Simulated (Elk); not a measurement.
## FeSi2: eigenvalues along the path

```xyz
3
Lattice="2.6794 0.0000 0.0000 0.0000 2.6794 0.0000 0.0000 0.0000 5.1049" Properties=species:S:1:pos:R:3 pbc="T T T"
Fe    0.0000    0.0000    0.0000
Si    1.3397    1.3397    3.7194
Si    1.3397    1.3397    1.3855
```

Atom numbers follow the list: Fe1, Si2, Si3.

Structure from Materials Project entry mp-20738 (possibly hypothetical), not relaxed further.

Spin polarisation is left out, and whether a magnetic state lies lower isn't shown here.

Method: DFT, PBE, all-electron APW+lo, Dirac cores, scalar-relativistic bands in Elk 11.2.3 with local patches.

The runs use a Γ-centred 11×11×6 k mesh, Fermi–Dirac smearing of 0.0544 eV, R·Kmax = 8 on the mean sphere radius, lmax = 10, no spin polarisation; local orbitals for empty d or f shells were added to the species files; no run of a second program bears this one out, and levels, gaps and moments can depend on Elk's basis and start.

Path points, in fractions of the reciprocal vectors: Γ (0.000, 0.000, 0.000), X (0.000, 0.500, 0.000), M (0.500, 0.500, 0.000), Z (0.000, 0.000, 0.500), R (0.000, 0.500, 0.500), A (0.500, 0.500, 0.500). Levels in eV from the Fermi level; bands 5 to 22, counted from the lowest band of the run. The gap is zero.

```
# k(1/Å) point b5 b6 b7 b8 b9 b10 b11 b12 b13 b14 b15 b16 b17 b18 b19 b20 b21 b22
0.000 Γ -14.07 -9.25 -8.07 -3.63 -1.69 -1.55 -1.55 -0.69 4.54 4.54 6.56 7.12 7.97 8.12 9.65 9.65 11.35 11.35
0.090 - -14.04 -9.23 -8.04 -3.63 -1.69 -1.58 -1.54 -0.72 4.15 4.58 6.59 7.36 7.79 8.12 9.66 9.92 11.03 11.39
0.180 - -13.95 -9.17 -7.95 -3.63 -1.70 -1.66 -1.53 -0.80 3.33 4.71 6.69 7.14 7.57 8.66 9.69 10.30 10.43 11.51
0.271 - -13.80 -9.07 -7.81 -3.65 -1.79 -1.72 -1.50 -0.93 2.44 4.91 6.35 6.90 7.61 8.88 9.73 9.97 10.96 11.70
0.361 - -13.59 -8.92 -7.61 -3.71 -1.96 -1.77 -1.46 -1.08 1.61 5.18 5.58 7.13 7.50 8.19 9.79 10.61 11.48 11.95
0.451 - -13.32 -8.74 -7.36 -3.86 -2.16 -1.86 -1.42 -1.25 0.93 4.82 5.50 6.84 7.43 7.88 9.87 11.32 12.00 12.27
0.541 - -13.00 -8.53 -7.06 -4.14 -2.39 -2.00 -1.43 -1.37 0.46 4.11 5.87 5.93 7.77 7.85 9.96 11.96 12.53 12.62
0.631 - -12.62 -8.29 -6.71 -4.59 -2.65 -2.15 -1.60 -1.32 0.20 3.45 5.05 6.28 7.85 8.16 10.06 12.52 12.99 13.08
0.722 - -12.20 -8.03 -6.32 -5.19 -2.91 -2.30 -1.75 -1.27 0.08 2.87 4.25 6.72 7.86 8.59 10.17 13.05 13.27 13.64
0.812 - -11.73 -7.76 -5.91 -5.87 -3.18 -2.45 -1.89 -1.22 0.05 2.37 3.57 7.18 7.86 9.04 10.28 13.20 13.55 14.20
0.902 - -11.22 -7.50 -6.58 -5.48 -3.44 -2.64 -2.00 -1.18 0.06 1.98 3.02 7.64 7.87 9.50 10.38 12.69 14.03 14.43
0.992 - -10.71 -7.28 -7.26 -5.06 -3.66 -2.87 -2.08 -1.15 0.08 1.69 2.62 7.87 8.09 9.94 10.46 12.11 13.95 14.47
1.082 - -10.26 -7.82 -7.12 -4.71 -3.82 -3.11 -2.13 -1.13 0.10 1.52 2.38 7.87 8.44 10.30 10.52 11.66 13.49 14.85
1.172 X -10.05 -8.07 -7.07 -4.55 -3.87 -3.22 -2.15 -1.13 0.11 1.46 2.31 7.87 8.58 10.44 10.54 11.48 13.31 15.02
1.263 - -10.03 -8.04 -7.04 -4.56 -3.89 -3.19 -2.13 -1.10 0.11 1.47 2.31 7.25 9.17 9.96 10.84 11.10 13.35 14.37
1.353 - -9.96 -7.94 -6.97 -4.58 -3.93 -3.11 -2.10 -1.01 0.10 1.47 2.33 6.37 9.27 9.95 10.22 11.05 13.35 13.46
1.443 - -9.85 -7.79 -6.86 -4.62 -4.00 -2.98 -2.04 -0.86 0.10 1.47 2.37 5.48 8.47 9.16 10.69 11.19 12.25 13.00
1.533 - -9.70 -7.59 -6.70 -4.66 -4.08 -2.80 -1.97 -0.65 0.09 1.47 2.42 4.64 7.63 8.08 11.12 11.32 11.39 11.84
1.623 - -9.51 -7.32 -6.50 -4.70 -4.17 -2.58 -1.91 -0.39 0.07 1.46 2.48 3.86 6.80 7.03 10.09 10.71 11.44 11.98
1.714 - -9.29 -7.01 -6.27 -4.74 -4.27 -2.34 -1.88 -0.08 0.04 1.43 2.54 3.20 6.01 6.04 9.08 9.63 11.57 12.55
1.804 - -9.04 -6.65 -6.00 -4.78 -4.37 -2.11 -1.92 0.00 0.28 1.37 2.61 2.68 5.14 5.29 8.13 8.60 11.71 13.11
1.894 - -8.78 -6.25 -5.72 -4.79 -4.46 -2.05 -1.91 -0.03 0.69 1.25 2.36 2.68 4.36 4.68 7.24 7.62 11.87 13.45
1.984 - -8.52 -5.83 -5.43 -4.78 -4.54 -2.29 -1.81 -0.04 1.09 1.15 2.24 2.75 3.72 4.20 6.41 6.69 12.02 12.60
2.074 - -8.27 -5.39 -5.15 -4.74 -4.61 -2.62 -1.84 0.00 0.88 1.67 2.31 2.79 3.24 3.85 5.65 5.82 11.88 12.17
2.165 - -8.07 -4.98 -4.92 -4.66 -4.66 -2.95 -2.00 0.08 0.66 2.23 2.52 2.77 2.98 3.63 4.99 5.00 11.33 12.30
2.255 - -7.93 -4.76 -4.69 -4.66 -4.57 -3.23 -2.20 0.15 0.50 2.65 2.79 2.84 2.94 3.51 4.23 4.45 10.98 12.39
2.345 M -7.88 -4.70 -4.70 -4.53 -4.53 -3.34 -2.29 0.18 0.44 2.60 2.95 2.95 3.47 3.47 3.55 4.22 10.87 12.42
2.437 - -7.94 -4.77 -4.71 -4.68 -4.51 -3.25 -2.19 0.15 0.50 2.64 2.74 2.85 3.02 3.49 4.26 4.45 10.99 12.39
2.529 - -8.10 -5.04 -4.96 -4.62 -4.47 -3.13 -1.95 0.07 0.66 2.30 2.32 2.86 3.21 3.52 4.89 5.07 11.36 12.28
2.621 - -8.41 -5.30 -5.26 -4.52 -4.39 -3.07 -1.74 -0.04 0.79 1.96 1.99 3.24 3.52 3.57 5.33 5.95 11.96 12.10
2.713 - -8.85 -5.61 -5.43 -4.39 -4.30 -3.08 -1.66 -0.14 0.66 1.79 2.02 3.64 3.82 3.90 5.73 6.88 11.84 12.75
2.806 - -9.38 -6.00 -5.46 -4.22 -4.19 -3.15 -1.68 -0.22 0.35 1.72 2.39 3.74 4.34 4.58 6.11 7.83 11.54 13.37
2.898 - -9.96 -6.40 -5.47 -4.07 -4.02 -3.25 -1.72 -0.24 0.01 1.72 2.90 3.86 4.83 5.41 6.55 8.75 11.27 13.02
2.990 - -10.53 -6.80 -5.53 -3.96 -3.79 -3.30 -1.72 -0.30 -0.20 1.76 3.47 4.01 5.35 6.11 7.24 9.37 11.30 12.59
3.082 - -11.10 -7.19 -5.71 -3.85 -3.54 -3.22 -1.69 -0.57 -0.08 1.85 4.08 4.19 5.91 6.57 8.21 9.39 11.96 12.24
3.174 - -11.63 -7.55 -6.00 -3.77 -3.27 -3.02 -1.65 -0.81 0.13 1.97 4.40 4.72 6.50 6.96 9.06 9.22 12.07 13.01
3.266 - -12.12 -7.89 -6.34 -3.71 -2.99 -2.72 -1.60 -1.00 0.42 2.13 4.65 5.38 7.10 7.35 8.65 9.90 12.34 14.19
3.358 - -12.56 -8.20 -6.70 -3.67 -2.72 -2.39 -1.54 -1.16 0.81 2.34 4.94 6.06 7.71 7.78 8.22 10.04 13.23 13.94
3.450 - -12.96 -8.47 -7.03 -3.65 -2.45 -2.08 -1.47 -1.28 1.27 2.60 5.28 6.74 7.82 8.26 8.31 9.87 12.74 14.42
3.543 - -13.29 -8.71 -7.34 -3.63 -2.20 -1.86 -1.37 -1.34 1.81 2.92 5.68 7.37 7.50 8.78 8.87 9.59 11.63 13.99
3.635 - -13.57 -8.90 -7.59 -3.63 -1.98 -1.75 -1.44 -1.15 2.41 3.29 6.14 7.14 8.07 9.09 9.21 9.52 10.78 12.86
3.727 - -13.79 -9.06 -7.80 -3.63 -1.80 -1.71 -1.49 -0.96 3.05 3.70 6.66 6.89 8.67 8.77 8.88 10.07 10.65 11.81
3.819 - -13.95 -9.17 -7.95 -3.63 -1.70 -1.66 -1.52 -0.81 3.70 4.10 6.71 7.23 8.12 8.39 9.18 10.66 10.86 10.96
3.911 - -14.04 -9.23 -8.04 -3.63 -1.69 -1.58 -1.54 -0.72 4.27 4.41 6.60 7.42 7.80 8.09 9.52 10.05 11.15 11.24
4.003 Γ -14.07 -9.25 -8.07 -3.63 -1.69 -1.55 -1.55 -0.69 4.54 4.54 6.56 7.12 7.97 8.12 9.65 9.65 11.35 11.35
4.091 - -14.05 -9.57 -7.72 -3.63 -1.70 -1.55 -1.55 -0.69 4.57 4.57 6.12 7.05 8.19 8.32 9.40 9.40 11.65 11.65
4.179 - -13.96 -10.13 -7.07 -3.62 -1.74 -1.56 -1.56 -0.69 4.67 4.67 5.32 6.89 8.37 8.88 8.88 8.88 12.29 12.29
4.267 - -13.82 -10.71 -6.36 -3.62 -1.82 -1.57 -1.57 -0.69 4.47 4.83 4.83 6.71 8.32 8.32 8.57 9.35 13.05 13.05
4.355 - -13.62 -11.26 -5.64 -3.62 -1.94 -1.58 -1.58 -0.69 3.70 5.05 5.05 6.55 7.78 7.78 8.75 9.68 13.89 13.89
4.443 - -13.37 -11.77 -4.97 -3.61 -2.11 -1.59 -1.59 -0.69 3.08 5.30 5.30 6.42 7.29 7.29 8.89 9.90 14.14 14.78
4.531 - -13.07 -12.22 -4.43 -3.61 -2.31 -1.59 -1.59 -0.69 2.66 5.56 5.56 6.34 6.89 6.89 8.98 10.02 13.98 15.71
4.619 Z -12.83 -12.51 -4.21 -3.61 -2.42 -1.59 -1.59 -0.69 2.52 5.70 5.70 6.31 6.70 6.70 9.01 10.06 13.92 16.53
4.709 - -12.80 -12.49 -4.19 -3.61 -2.47 -1.59 -1.56 -0.72 2.52 5.41 5.60 5.75 6.72 7.27 9.22 10.30 14.03 16.11
4.799 - -12.70 -12.41 -4.13 -3.60 -2.59 -1.57 -1.49 -0.80 2.52 4.68 4.73 5.90 6.77 7.77 9.64 10.99 14.36 15.21
4.889 - -12.55 -12.28 -4.03 -3.61 -2.76 -1.54 -1.43 -0.92 2.53 3.82 3.90 6.13 6.85 8.12 10.02 11.99 14.20 14.71
4.979 - -12.33 -12.10 -3.91 -3.63 -2.96 -1.50 -1.44 -1.07 2.52 3.08 3.09 6.45 6.95 8.39 10.23 13.08 13.28 14.38
5.070 - -12.06 -11.86 -3.82 -3.64 -3.18 -1.57 -1.45 -1.25 2.25 2.57 2.58 6.83 7.09 8.62 10.24 12.22 13.81 14.43
5.160 - -11.73 -11.58 -3.94 -3.50 -3.44 -1.85 -1.42 -1.40 1.62 2.32 2.55 7.25 7.26 8.79 10.06 11.39 13.35 15.73
5.250 - -11.34 -11.26 -4.21 -3.77 -3.30 -2.21 -1.59 -1.35 1.13 2.32 2.54 7.43 7.74 8.75 9.72 10.83 13.04 16.10
5.340 - -10.91 -10.90 -4.62 -4.20 -3.10 -2.56 -1.75 -1.29 0.80 2.50 2.51 7.62 8.26 8.36 9.30 10.70 12.86 15.51
5.430 - -10.51 -10.43 -5.13 -4.71 -2.90 -2.84 -1.88 -1.24 0.63 2.48 2.82 7.71 7.82 8.80 8.86 10.90 12.76 14.93
5.520 - -10.10 -9.92 -5.71 -5.27 -3.02 -2.73 -1.99 -1.20 0.57 2.44 3.23 6.98 8.01 8.47 9.37 11.23 12.70 14.29
5.611 - -9.72 -9.40 -6.31 -5.78 -3.15 -2.59 -2.07 -1.17 0.57 2.39 3.73 6.25 8.17 8.17 9.92 11.57 12.67 13.56
5.701 - -9.42 -8.93 -6.83 -6.17 -3.21 -2.50 -2.12 -1.15 0.59 2.35 4.28 5.55 7.98 8.27 10.40 11.85 12.65 12.97
5.791 R -9.30 -8.70 -7.08 -6.32 -3.24 -2.47 -2.14 -1.14 0.60 2.34 4.87 4.92 7.91 8.31 10.62 11.96 12.65 12.72
5.881 - -9.27 -8.69 -7.05 -6.31 -3.23 -2.45 -2.17 -1.16 0.60 2.39 4.86 4.97 7.92 7.94 10.15 12.36 12.42 12.95
5.971 - -9.19 -8.64 -6.95 -6.26 -3.19 -2.40 -2.24 -1.20 0.60 2.54 4.84 5.12 7.10 7.93 9.28 11.68 11.74 13.30
6.062 - -9.05 -8.58 -6.79 -6.19 -3.15 -2.36 -2.32 -1.26 0.59 2.77 4.80 5.36 6.14 7.95 8.36 10.50 10.74 14.42
6.152 - -8.86 -8.48 -6.57 -6.10 -3.09 -2.50 -2.21 -1.32 0.57 3.08 4.67 5.23 5.65 7.47 7.96 9.33 9.74 14.55
6.242 - -8.61 -8.37 -6.29 -5.98 -3.03 -2.65 -2.07 -1.36 0.55 3.45 4.03 4.85 5.94 6.63 7.93 8.29 8.78 13.75
6.332 - -8.32 -8.24 -5.95 -5.86 -2.98 -2.80 -1.93 -1.37 0.51 3.16 3.86 4.75 5.87 6.00 7.54 7.60 8.23 12.99
6.422 - -8.11 -7.97 -5.74 -5.57 -2.98 -2.94 -1.79 -1.32 0.47 2.35 4.24 4.66 5.26 5.45 6.72 7.62 8.18 12.29
6.513 - -7.97 -7.57 -5.63 -5.15 -3.07 -3.04 -1.67 -1.20 0.41 1.66 4.23 4.57 4.61 5.17 5.92 8.04 8.20 11.69
6.603 - -7.83 -7.14 -5.54 -4.71 -3.21 -3.18 -1.59 -1.00 0.35 1.11 3.75 3.81 4.47 5.22 5.63 8.23 8.58 11.18
6.693 - -7.72 -6.66 -5.46 -4.26 -3.49 -3.26 -1.58 -0.72 0.28 0.73 2.92 3.40 4.38 4.66 6.21 8.25 9.14 10.66
6.783 - -7.63 -6.16 -5.41 -3.89 -3.84 -3.32 -1.65 -0.35 0.22 0.50 2.16 3.09 4.25 4.29 6.85 8.27 9.68 9.82
6.873 - -7.57 -5.67 -5.38 -4.34 -3.51 -3.36 -1.76 0.07 0.19 0.39 1.50 2.90 4.00 4.24 7.53 8.28 9.02 10.10
6.964 A -7.55 -5.37 -5.37 -4.62 -3.37 -3.37 -1.83 0.18 0.36 0.36 1.13 2.84 3.91 4.22 8.23 8.28 8.28 10.27
7.056 - -7.57 -5.70 -5.35 -4.33 -3.50 -3.37 -1.76 0.07 0.19 0.37 1.52 2.90 4.00 4.24 7.50 8.33 9.01 10.13
7.148 - -7.65 -6.28 -5.28 -3.89 -3.79 -3.37 -1.63 -0.33 0.22 0.42 2.22 3.03 4.30 4.31 6.76 8.46 9.73 9.82
7.240 - -7.80 -6.90 -5.17 -4.08 -3.48 -3.37 -1.53 -0.67 0.29 0.50 3.00 3.14 4.41 4.86 6.07 8.68 9.49 10.39
7.332 - -8.06 -7.53 -5.01 -4.29 -3.37 -3.15 -1.49 -0.90 0.38 0.61 3.22 3.69 4.70 5.20 5.89 8.98 9.24 10.54
7.424 - -8.42 -8.15 -4.81 -4.35 -3.38 -2.92 -1.51 -0.99 0.51 0.74 3.28 3.93 4.70 5.47 6.77 9.14 9.34 10.69
7.516 - -8.87 -8.75 -4.58 -4.29 -3.39 -2.82 -1.58 -0.94 0.69 0.91 3.35 3.87 4.20 6.55 7.86 9.23 9.77 10.89
7.608 - -9.37 -9.32 -4.31 -4.12 -3.41 -2.81 -1.69 -0.78 0.92 1.11 3.42 3.71 3.78 7.75 9.04 9.50 10.25 11.12
7.701 - -9.88 -9.85 -4.01 -3.91 -3.43 -2.85 -1.81 -0.58 1.20 1.34 3.39 3.53 3.55 9.04 9.92 10.29 10.78 11.39
7.793 - -10.38 -10.34 -3.70 -3.69 -3.45 -2.89 -1.91 -0.39 1.53 1.60 3.14 3.40 3.66 10.32 10.53 11.32 11.55 11.70
7.885 - -10.86 -10.79 -3.55 -3.48 -3.35 -2.93 -1.94 -0.29 1.90 1.92 2.93 3.39 3.81 11.02 11.83 11.87 12.03 12.73
7.977 - -11.30 -11.18 -3.53 -3.51 -3.01 -2.94 -1.84 -0.30 2.25 2.36 2.78 3.54 4.00 11.68 12.31 12.34 13.25 13.60
8.069 - -11.69 -11.53 -3.61 -3.53 -2.92 -2.68 -1.63 -0.42 2.64 2.68 2.85 3.85 4.24 12.26 12.34 12.53 14.15 14.15
8.161 - -12.03 -11.83 -3.75 -3.56 -2.87 -2.38 -1.39 -0.62 2.61 3.10 3.37 4.30 4.51 11.54 12.16 12.76 14.18 14.19
8.253 - -12.31 -12.08 -3.89 -3.58 -2.80 -2.11 -1.15 -0.86 2.56 3.62 3.93 4.82 4.84 10.51 11.41 12.41 14.40 14.63
8.345 - -12.54 -12.27 -4.02 -3.59 -2.69 -1.89 -1.11 -0.95 2.54 4.22 4.51 5.14 5.43 9.44 10.58 11.65 14.65 15.04
8.437 - -12.70 -12.40 -4.13 -3.60 -2.58 -1.73 -1.34 -0.81 2.52 4.90 5.06 5.42 6.02 8.41 9.82 10.89 14.33 15.72
8.530 - -12.80 -12.49 -4.19 -3.61 -2.47 -1.63 -1.52 -0.72 2.52 5.51 5.62 5.65 6.50 7.44 9.24 10.30 14.03 16.29
8.622 Z -12.83 -12.51 -4.21 -3.61 -2.42 -1.59 -1.59 -0.69 2.52 5.70 5.70 6.31 6.70 6.70 9.01 10.06 13.92 16.53
8.716 - -12.89 -12.39 -4.25 -3.61 -2.43 -1.59 -1.56 -0.71 2.55 5.36 5.70 5.74 6.77 7.24 9.19 10.26 14.03 15.87
8.811 - -12.96 -12.13 -4.37 -3.61 -2.46 -1.57 -1.50 -0.78 2.67 4.50 5.18 5.72 6.95 7.74 9.56 10.82 14.27 14.86
8.905 - -12.99 -11.79 -4.53 -3.61 -2.49 -1.54 -1.46 -0.89 2.83 3.60 4.60 5.77 7.23 8.09 9.88 11.62 13.47 15.07
9.000 - -12.96 -11.40 -4.71 -3.64 -2.54 -1.51 -1.49 -1.03 2.52 3.31 4.05 5.87 7.59 8.36 9.93 12.43 12.56 15.06
9.095 - -12.86 -10.95 -4.89 -3.71 -2.60 -1.62 -1.46 -1.18 1.78 3.39 3.83 6.00 7.99 8.56 9.48 11.97 13.37 14.78
9.189 - -12.70 -10.45 -5.05 -3.88 -2.69 -1.84 -1.41 -1.35 1.17 3.02 4.25 6.19 8.36 8.43 8.94 11.98 14.03 14.57
9.284 - -12.48 -9.91 -5.18 -4.18 -2.84 -2.06 -1.51 -1.36 0.74 2.66 4.75 6.42 7.41 8.88 9.03 12.24 14.39 14.41
9.378 - -12.20 -9.35 -5.28 -4.65 -3.04 -2.23 -1.66 -1.31 0.46 2.37 5.09 6.60 6.70 9.17 9.31 12.63 14.28 14.51
9.473 - -11.87 -8.78 -5.40 -5.16 -3.26 -2.35 -1.80 -1.26 0.29 2.14 4.71 6.56 7.02 9.32 9.70 13.09 14.00 14.51
9.568 - -11.48 -8.23 -5.99 -5.22 -3.48 -2.47 -1.92 -1.21 0.20 1.95 3.93 6.99 7.38 9.51 10.03 13.38 13.51 14.38
9.662 - -11.06 -7.75 -6.67 -5.11 -3.67 -2.63 -2.02 -1.18 0.15 1.79 3.21 7.39 7.77 9.76 10.28 12.70 13.64 14.43
9.757 - -10.62 -7.41 -7.28 -4.90 -3.81 -2.84 -2.09 -1.15 0.12 1.64 2.69 7.67 8.15 10.06 10.44 12.09 13.52 14.63
9.851 - -10.23 -7.85 -7.14 -4.67 -3.87 -3.09 -2.13 -1.13 0.11 1.52 2.39 7.82 8.45 10.33 10.52 11.64 13.37 14.88
9.946 X -10.05 -8.07 -7.07 -4.55 -3.87 -3.22 -2.15 -1.13 0.11 1.46 2.31 7.87 8.58 10.44 10.54 11.48 13.31 15.02
```

Timing: the Elk run behind this (3 atoms in its input) took 2.8 min on one thread of Arm Neoverse N1. Command: `OMP_NUM_THREADS=1 elk`. The host was shared with other jobs, which can slow a run.
